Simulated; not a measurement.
# Ge with Ca replacing Ge: gradients before and after relaxing the atoms

Start: a supercell of Ge (diamond type, Fd-3m) built from a COD entry, with all atoms left at the host's positions.

```cif
data_CaGe53
_symmetry_space_group_name_H-M 'F-43m'
_symmetry_Int_Tables_number 216
_cell_length_a 16.9735
_cell_length_b 16.9735
_cell_length_c 16.9735
_cell_angle_alpha 90.000
_cell_angle_beta 90.000
_cell_angle_gamma 90.000
loop_
_atom_site_label
_atom_site_type_symbol
_atom_site_symmetry_multiplicity
_atom_site_Wyckoff_symbol
_atom_site_fract_x
_atom_site_fract_y
_atom_site_fract_z
Ca Ca 4 a 0.0000 0.0000 0.0000
Ge2 Ge 48 h 0.1667 0.0000 0.1667
Ge5 Ge 16 e 0.3333 0.8333 0.1667
Ge9 Ge 16 e 0.6667 0.6667 0.3333
Ge15 Ge 24 f 0.5000 0.6667 0.5000
Ge28 Ge 16 e 0.0833 0.9167 0.0833
Ge29 Ge 24 g 0.2500 0.9167 0.2500
Ge33 Ge 48 h 0.5833 0.7500 0.4167
Ge41 Ge 16 e 0.4167 0.5833 0.4167
Ge54 Ge 4 c 0.7500 0.2500 0.7500
```

One atom of each set is listed; the run and its k-mesh use a cell of 54 atoms with edges of 12.00, 12.00, 12.00 Å.

Level of theory: DFT, PBE, plane waves and PAW, scalar-relativistic, 420 eV cutoff, Γ-centred 2×2×2 k-points, Fermi–Dirac smearing 0.01 eV, cell charge -2.

The largest force at the start is 2.3 eV/Å. Relaxing the ions at fixed cell moves them by 0.200 Å at most (atom 28, Ge) and 0.057 Å rms.

| site | moved (Å) | first shell before | first shell after | V_zz before (10²¹ V/m²) | η before |
| --- | --- | --- | --- | --- | --- |
| Ca | 0.000 | 4 Ge at 2.45 Å | 4 Ge at 2.65 Å | 0.00 | – |
| Ge2 | 0.031 | 4 Ge at 2.45 Å | 4 Ge at 2.39–2.45 Å | -1.88 | 0.66 |
| Ge5 | 0.005 | 4 Ge at 2.45 Å | 4 Ge at 2.46 Å | 0.68 | 0.00 |
| Ge9 | 0.010 | 4 Ge at 2.45 Å | 4 Ge at 2.46 Å | 0.55 | 0.00 |
| Ge15 | 0.007 | 4 Ge at 2.45 Å | 4 Ge at 2.45 Å | 0.31 | 0.59 |
| Ge28 | 0.200 | 1 Ca at 2.45 Å, 3 Ge at 2.45 Å | 3 Ge at 2.39 Å, 1 Ca at 2.65 Å | -12.49 | 0.00 |
| Ge29 | 0.016 | 4 Ge at 2.45 Å | 4 Ge at 2.41–2.46 Å | -1.03 | 0.78 |
| Ge33 | 0.015 | 4 Ge at 2.45 Å | 4 Ge at 2.45–2.46 Å | 0.75 | 0.68 |
| Ge41 | 0.000 | 4 Ge at 2.45 Å | 4 Ge at 2.45–2.46 Å | -0.12 | 0.00 |

Task: What are V_zz and η after the relaxation?

Result: 

```json
{"site": "Ca", "V_zz after": "0.00", "η after": "–", "change of V_zz": "0.00"}
{"site": "Ge2", "V_zz after": "2.44", "η after": "0.74", "change of V_zz": "–"}
{"site": "Ge5", "V_zz after": "0.43", "η after": "0.00", "change of V_zz": "-0.25"}
{"site": "Ge9", "V_zz after": "0.34", "η after": "0.00", "change of V_zz": "-0.21"}
{"site": "Ge15", "V_zz after": "0.43", "η after": "0.75", "change of V_zz": "+0.12"}
{"site": "Ge28", "V_zz after": "-13.74", "η after": "0.00", "change of V_zz": "-1.25"}
{"site": "Ge29", "V_zz after": "1.61", "η after": "0.01", "change of V_zz": "–"}
{"site": "Ge33", "V_zz after": "-0.53", "η after": "0.80", "change of V_zz": "–"}
{"site": "Ge41", "V_zz after": "-0.22", "η after": "0.00", "change of V_zz": "-0.10"}
```

The largest change of V_zz along a kept axis is on Ge28, from -12.49 to -13.74. In per cent, |V_zz| changes by +10 on Ge (all sites that start above 2). Where |V_zz| stays above 0.1 and the axes keep their order, η moves most on Ge15, from 0.59 to 0.75. On Ge2, Ge29, Ge33 the largest principal value lies along another axis in the second run, so the two V_zz can't be compared directly. Other sites without a gradient aren't listed.

The run isn't spin-polarised, and a state with spin may lie lower. The defect repeats with the cell of 54 atoms, so it feels its images: sites between two images don't show the values beside a lone defect, and zeros or small values of η there can come from the images' arrangement. A uniform background compensates the cell's charge. The defect cell has no gap above 0.1 eV on its mesh, so the values can hang on the smearing and the k-mesh.
Before: The cell keeps the host's lattice, and with the defect in it the PBE pressure is 5 GPa (in a charged cell this depends on the convention for the mean potential). The neighbours have not yet relaxed around the defect (largest force 2.3 eV/Å), and relaxing can change the values around it severalfold.
After: The relaxation keeps the site symmetry -43m of the start, so the impurity can't leave its site; a distortion that would localise the partly filled state isn't explored.

Time and hardware: of two timed runs behind this (inputs of 54 atoms), the shorter took 1.7 min of wall time and the longer 3.9 min, on 4 threads of Arm Neoverse V1. Launch command: `dft run input.yaml --threads 4 --pin off --max-ram 8192MiB --backend cpu --events-out ev --progress --plain --runs-dir out`. The machines were shared, and the program was a development build.
